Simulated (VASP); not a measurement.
YSb: single point with PBE

Crystal: YSb.

```
Y Sb
1.0
     4.38711    0.00000    0.00000
     0.00000    4.38711    0.00000
     2.19355    2.19355    3.10215
Y Sb
1 1
Cartesian
  2.1936 2.1936 0.0000
  0.0000 0.0000 0.0000
```

The cell isn't the ideal one: bulk in the cell of the (1 0 0) plane.

```
Program                : VASP 6.6.1
Task                   : single point
Functional             : PBE
Potentials or basis    : VASP PAW PBE potentials, release 64 (Y_sv, Sb)
Cutoff                 : 520 eV
k mesh                 : 8 × 8 × 11
Occupations            : gaussian, width 0.1 eV
Spin                   : no spin polarisation
Dipole correction      : no
Further INCAR settings : ALGO = Fast; EDIFF = 1e-06; NBANDS = 15
```

| Property | Result |
| --- | --- |
| Pressure | 0.0 GPa |
| Band gap on the k mesh | none (metal or under the smearing width) |

Levels at points of the mesh, in eV from the Fermi level:
```
           k point  band 6  band 7  band 8  band 9  band 10  band 11
(0.00, 0.00, 0.00)    0.70    0.70    0.70    1.07     1.07     1.07
(0.50, 0.00, 0.00)   -4.19   -1.79   -1.79    2.85     2.85     3.09
(0.50, 0.50, 0.00)   -2.90   -0.76   -0.76   -0.45     2.46     2.83
```

It took 5.5 min on 1 thread of Intel(R) Xeon(R) Platinum 8259CL CPU @ 2.50GHz (Skylake/Cascade Lake), on a shared host, peak memory 0.39 GiB.

The run has no spin-orbit coupling, so splittings on Sb are missing.
